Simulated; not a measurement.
## Polymorphs of Na2Tl

Method: DFT PBE, scalar-relativistic, plane waves, PAW. All cells share a 420 eV cutoff and Γ-centred k meshes spaced at most 0.3 Å⁻¹ (0.19 for metals, 2π included).

Temperature and zero-point effects are left out. The comparison covers the computed candidates alone. The k mesh leaves about 4 meV/atom of noise in metals. Spin–orbit coupling is left out. No run is spin-polarised.

```
#                    started from       space group  atoms  V (Å³/atom)  ΔE (meV/atom)  gap on mesh (eV)
1                   database cell   C222_1 (No. 20)     24         31.4              0              0.00
2               MoSi2 (C11b) type  I4/mmm (No. 139)      3         30.4             22              0.00
3  sites of a reported Hg2Rh cell  P4/mmm (No. 123)      3         36.6             79              0.00
```

The lowest structure: Space group C222_1 (No. 20), orthorhombic, a = 8.972 Å, b = 14.259 Å, c = 11.763 Å. Na on Wyckoff site b (2 atoms of the primitive cell) is coordinated by 4 Tl at 3.36–3.44 Å, 6 Na at 3.45–3.61 Å and 2 Na at 4.09 Å; Na on Wyckoff site a (2 atoms of the primitive cell) has 6 Na at 3.36–3.67 Å, 4 Tl at 3.40–3.41 Å and 2 Tl at 3.69 Å; Na on Wyckoff site c (4 atoms of the primitive cell) is coordinated by 5 Tl at 3.43–3.85 Å and 9 Na at 3.45–4.17 Å; Na on Wyckoff site c (4 atoms of the primitive cell) is coordinated by 4 Tl at 3.22–3.31 Å, 1 Na at 3.36 Å, 6 Na at 3.58–3.72 Å and 1 Na at 4.17 Å; around Na on Wyckoff site c (4 atoms of the primitive cell) lie 3 Tl at 3.35–3.51 Å, 7 Na at 3.55–3.83 Å, 3 Na at 4.09–4.26 Å and 1 Tl at 4.15 Å. Its energy against the elements is -0.11 eV/atom. Energies over the elements count from the lowest elemental structures computed at the same level, with no empirical corrections.

```cif
data_structure
_symmetry_space_group_name_H-M 'C222_1'
_symmetry_Int_Tables_number 20
_cell_length_a 8.9716
_cell_length_b 14.2588
_cell_length_c 11.7633
_cell_angle_alpha 90.000
_cell_angle_beta 90.000
_cell_angle_gamma 90.000
_cell_volume 1504.81
loop_
_atom_site_label
_atom_site_type_symbol
_atom_site_symmetry_multiplicity
_atom_site_Wyckoff_symbol
_atom_site_fract_x
_atom_site_fract_y
_atom_site_fract_z
_atom_site_occupancy
Na1 Na 4 b 0.50000 0.42874 0.25000 1
Na2 Na 4 a 0.60015 0.00000 0.50000 1
Na3 Na 8 c 0.69781 0.20642 0.67098 1
Na4 Na 8 c 0.28566 0.87749 0.45761 1
Na5 Na 8 c 0.41731 0.63250 0.41642 1
Tl1 Tl 8 c 0.55253 0.21692 0.38482 1
Tl2 Tl 8 c 0.67889 0.95165 0.77739 1
```

The second: Space group I4/mmm (No. 139), tetragonal, a = 4.065 Å, c = 11.028 Å. Around Na lie 4 Tl at 3.37 Å, 5 Na at 3.50–3.51 Å, 1 Tl at 3.76 Å and 4 Na at 4.06 Å; Tl is coordinated by 8 Na at 3.37 Å, 2 Na at 3.76 Å and 4 Tl at 4.06 Å.

Cost: 7 of the runs behind this took 2.2 s to 6.8 min of wall time each (median 61 s), on 1 to 8 threads of Arm Neoverse V1 or Intel Xeon 6975P-C (Granite Rapids), where recorded. Launch command of the longest: `dft run input.yaml --threads 8 --pin off --max-ram 20480MiB --backend cpu --events-out ev --progress --plain --runs-dir out`. Some hosts were shared with other jobs. The program was a development build.
